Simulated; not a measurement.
**SrGaGeH (P3m1): from strained cells to moduli**

```
CELL_PARAMETERS angstrom
4.19847 0.00000 0.00000
-2.09924 3.63598 0.00000
0.00000 0.00000 4.86374
ATOMIC_POSITIONS crystal
Sr 0.33333 0.66667 0.99684
Ga 0.00000 0.00000 0.55404
Ge 0.66667 0.33333 0.43473
H 0.00000 0.00000 0.91299
```

The conventional cell has a = 4.198 Å, b = 4.198 Å, c = 4.864 Å, α = 90.00°, β = 90.00°, γ = 120.00°. Around Sr (atom 1) lie 3 H at 2.46 Å. Ga (atom 2) is surrounded by 1 H at 1.75 Å. Ge (atom 3) has 3 Ga at 2.49 Å as nearest neighbours. H (atom 4) is surrounded by 1 Ga at 1.75 Å.

Computed, not measured; unless marked otherwise by PBEsol, all-electron LAPW, scalar-relativistic. k mesh 10×10×8, strains of ±0.005, fixed occupations, basis error target 1 meV/atom. The cell was relaxed by PAW under this functional, which moved its volume by -5 % from the database entry's.

The cell is trigonal and carries a residual pressure of 0.00 GPa at this level. Each strain component that symmetry leaves independent is applied at ±0.005, the ions relax wherever a strain frees them, and the stress (tension positive, GPa) is read. Shears are engineering strains, γ = 2ε.

| strain | size | σxx | σyy | σzz | σyz | σxz | σxy |
| --- | --- | --- | --- | --- | --- | --- | --- |
| xx | -0.005 | -0.7126 | -0.1588 | -0.1225 | 0.0824 | 0.0000 | 0.0000 |
| xx | +0.005 | 0.7065 | 0.1707 | 0.1004 | -0.0788 | 0.0000 | 0.0000 |
| zz | -0.005 | -0.1039 | -0.1039 | -0.3388 | 0.0000 | 0.0000 | 0.0000 |
| zz | +0.005 | 0.1187 | 0.1187 | 0.3164 | 0.0000 | 0.0000 | 0.0000 |
| yz | -0.005 | 0.0896 | -0.0731 | -0.0106 | -0.2121 | 0.0000 | 0.0000 |
| yz | +0.005 | -0.0715 | 0.0880 | -0.0106 | 0.2106 | 0.0000 | 0.0000 |

A central difference gives one constant, for example C11 ≈ (0.7065 − (-0.7126))/(0.01) = 141.9 GPa; the program then imposes the crystal's symmetry on the whole matrix.

Q: What are the independent elastic constants?

A: C11 = 141.9, C12 = 32.9, C13 = 22.3, C14 = -16.1, C33 = 65.5, C44 = 42.3 GPa.

Q: Is the crystal stable against homogeneous strain?

A: The least eigenvalue of the 6×6 matrix is 31.1 GPa, so yes.

Q: What moduli does a random aggregate of grains have?

A: Voigt and Reuss bounds: B from 48.3 to 56.0 and G from 39.4 to 45.9 GPa; their means are B = 52.2 and G = 42.7 GPa. Then E = 9BG/(3B + G) = 100.6 GPa, ν = (3B − 2G)/(6B + 2G) = 0.179 and B/G = 1.22, on the brittle side of Pugh's 1.75 (a rule of thumb, made for metals; it doesn't predict ductility here).

Q: With the density of 5.166 g/cm³, how fast does sound travel, and what Debye temperature follows?

A: 

```tsv
direction	slow (m/s)	middle (m/s)	fast (m/s)
x	2455	3564	5241
y	2773	3248	5288
z	2860	2860	3561
```

The mean of v⁻³ over directions and branches gives v_m = 3099 m/s and θ_D = (ħ/k_B) v_m (6π²n)^(1/3) = 348 K, n being atoms per volume. Young's modulus spans 60 to 148 GPa over directions, and the universal anisotropy index is 0.99.

Q: How far do the constants move if PAW replaces LAPW in the same cell?

A: 

```csv
constant,LAPW (GPa),PAW (GPa),difference
C11,141.9,141.8,-0.1
C12,32.9,33.0,0.1
C13,22.3,22.3,0.0
C14,-16.1,-16.1,0.0
C33,65.5,65.4,-0.1
C44,42.3,42.2,-0.1
```

Caveats: constants at zero field, no piezoelectric stiffening; the frozen-core PAW files of the compared runs were fitted under PBE, their cores solved anew for this functional.

Of two timed runs behind this (PBEsol elastic-constant; inputs of 4 atoms), the shorter took 3.5 min of wall time and the longer 31 min, on 2 threads of AMD EPYC 9R45 (Zen 5). Launch command: `dft run input.yaml --threads 2 --pin off --max-ram 5120MiB --backend cpu --events-out ev --progress --plain --runs-dir out`. The hosts were shared, so the times are rough. The program was a development build.
